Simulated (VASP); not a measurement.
Input of a VASP 6.6.1 run:

File POSCAR:

```
NaFeO2
1.0
    1.5090029946      0.8712232851      5.3370547170
   -1.5090029946      0.8712232851      5.3370547170
    0.0000000000     -1.7424465703      5.3370547170
Fe Na O
1 1 2
Direct
    0.5000000000      0.5000000000      0.5000000000
    0.0000000000      0.0000000000      0.0000000000
    0.2348611600      0.2348611600      0.2348611600
    0.7651388400      0.7651388400      0.7651388400
```

The input INCAR.step1:

```
ALGO = Normal ; EDIFF = 1E-6
ENCUT = 520 ; GGA = PE
ISIF = 2 ; ISMEAR = 0
ISPIN = 2 ; LASPH = True
LCHARG = True ; LMAXMIX = 4
LREAL = False ; LWAVE = False
MAGMOM = 3 0 0 0 ; NBANDS = 26
NELM = 120 ; PREC = Accurate
SIGMA = 0.02
```

KPOINTS.step1

```
k-points
0
Gamma
  10 10 10
```

File INCAR.step2:

```
ALGO = Normal ; EDIFF = 1E-6
ENCUT = 520 ; GGA = PE
ICHARG = 11 ; ISIF = 2
ISMEAR = -5 ; ISPIN = 2
LASPH = True ; LCHARG = False
LMAXMIX = 4 ; LORBIT = 10
LREAL = False ; LWAVE = False
MAGMOM = 3 0 0 0 ; NBANDS = 26
NEDOS = 1001 ; NELM = 120
PREC = Accurate ; SIGMA = 0.02
```

The input KPOINTS.step2:

```
k-points
0
Gamma
  15 15 15
```

Potentials or basis: VASP PAW PBE potentials, release 64 (Fe, Na_pv, O).

The run is started by

```bash
$ cat potpaw_PBE.64/Fe/POTCAR potpaw_PBE.64/Na_pv/POTCAR potpaw_PBE.64/O/POTCAR > POTCAR
$ cp INCAR.step1 INCAR
$ cp KPOINTS.step1 KPOINTS
$ mpirun -np 1 vasp_std > vasp.out
$ cp INCAR.step2 INCAR
$ cp KPOINTS.step2 KPOINTS
$ mpirun -np 1 vasp_std > vasp.out
```

(1) Predict the net moment.

(2) Predict the site moments.

Answers

(1) 4.89 μB per cell.

(2) Fe +3.98; Na +0.01; O +0.35 μB.

Caveat: a cell with one magnetic atom can't hold antiferromagnetic order, which such compounds often take.

The VASP run behind this (4 atoms in its input) took 22 min on one MPI rank of Intel Xeon 6975P-C (Granite Rapids). The host was shared, so the time is rough.
